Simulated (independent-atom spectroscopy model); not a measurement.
Data sheet for YMg from an independent-atom model

Density 3.434 g/cm³ (from a cell in the Crystallography Open Database); formula mass 113 g/mol; mass fractions Y 78.5 %, Mg 21.5 %.

**Photoelectron survey.** Peak areas are calculated for a homogeneous solid (computed cross sections, dipole angular factors, TPP-2M paths, tabulated binding energies of the elements, no chemical shifts). The TPP-2M gap parameter is set to 0, which shortens the paths if the solid is an insulator. At this photon energy non-dipole terms are ignored and TPP-2M is extrapolated. Listed are full shells bound by more than 14 eV, with kinetic energy above 150 eV and area above 1 % of the strongest (a doublet is listed only if both partners pass the cuts on binding and kinetic energy, and then whole if its stronger partner passes 1 %); Auger lines and the 2s levels of N, O and F are left out, and shallow levels are bands in real solids.

Conditions: photon energy 5414.7 eV, 54.7° between source and analyser.

```
binding energy (eV)  assignment  relative intensity
               23.1     Y 4p3/2                 2.5
               24.4     Y 4p1/2                 1.4
               43.8        Y 4s                 2.7
               88.6       Mg 2s                 2.0
              155.8     Y 3d5/2                 3.7
              157.7     Y 3d3/2                 2.6
              298.8     Y 3p3/2                19.5
              310.6     Y 3p1/2                10.7
              392.0        Y 3s                16.2
             1303.0       Mg 1s                28.1
             2080.0     Y 2p3/2               100.0
             2156.0     Y 2p1/2                54.0
             2373.0        Y 2s                60.1
```

**Core-loss edges.** Simulated for a thin specimen: atoms × partial cross section (first Born approximation, Dirac-Hartree-Slater continuum), single scattering, no white lines or giant resonances. Listed are K, p, d and f edges from 35 to 3200 eV; where a pair is split by more than 0.35 of the window only the lower edge is given, and overlap of windows is ignored.

Conditions: 200 keV beam, collection semi-angle 20 mrad, window 100 eV.

```tsv
edge (eV)	assignment	relative intensity	cross section (b)
49	Mg L2,3	100.0	201000
156	Y M4,5	25.5	51100
299	Y M2,3	2.8	5530
1303	Mg K	0.12	233
2080	Y L3	0.075	150
```

**X-ray optical constants.** Calculated from Henke scattering factors for independent atoms, n = 1 − δ + iβ; rough below about 100 eV and near edges. The attenuation length counts photoabsorption alone, and no critical angle is given where β exceeds 0.3 δ.

| hν (eV) | δ | β | attenuation length (μm) | critical angle (°) |
| --- | --- | --- | --- | --- |
| 91.84 | 1.846e-02 | 1.458e-02 | 0.0737 | – |
| 102 | 1.688e-02 | 1.152e-02 | 0.0840 | – |
| 183.3 | 3.857e-03 | 5.012e-03 | 0.107 | – |
| 247 | 3.396e-03 | 4.222e-03 | 0.0946 | – |
| 676.8 | 1.121e-03 | 4.223e-04 | 0.345 | – |
| 1486.7 | 2.399e-04 | 5.135e-05 | 1.29 | 1.26 |
| 2293.2 | 1.001e-04 | 3.616e-05 | 1.19 | – |
| 3120 | 6.448e-05 | 1.400e-05 | 2.26 | 0.651 |
| 3290 | 5.851e-05 | 1.154e-05 | 2.60 | 0.620 |
| 5414.7 | 2.206e-05 | 1.918e-06 | 9.50 | 0.381 |
| 6930.3 | 1.340e-05 | 7.726e-07 | 18.4 | 0.297 |

The total electron density is 0.932 per Å³.

**Electron mean free paths.** Calculated: TPP-2M for λ, Dirac partial waves of free atoms for elastic scattering, and the effective attenuation length L = λ(1 − 0.738 ω), ω being the single-scattering albedo. The TPP-2M gap parameter is set to 0, which shortens the paths if the solid is an insulator. Both formulas are extrapolated above 2 keV.

TPP-2M valence count per formula unit: 5; free-electron plasmon energy 11.2 eV.

```tsv
energy (eV)	inelastic λ (nm)	elastic (nm)	transport (nm)	albedo	attenuation length (nm)
200	0.881	0.521	1.96	0.310	0.680
700	2.11	1.10	6.48	0.246	1.73
1000	2.77	1.37	9.99	0.217	2.33
1200	3.20	1.54	12.7	0.202	2.72
3230	7.12	2.94	50.2	0.124	6.46
4060	8.60	3.44	70.7	0.108	7.91
5000	10.2	3.98	96.6	0.096	9.51
10000	18.4	6.59	285	0.061	17.6
```
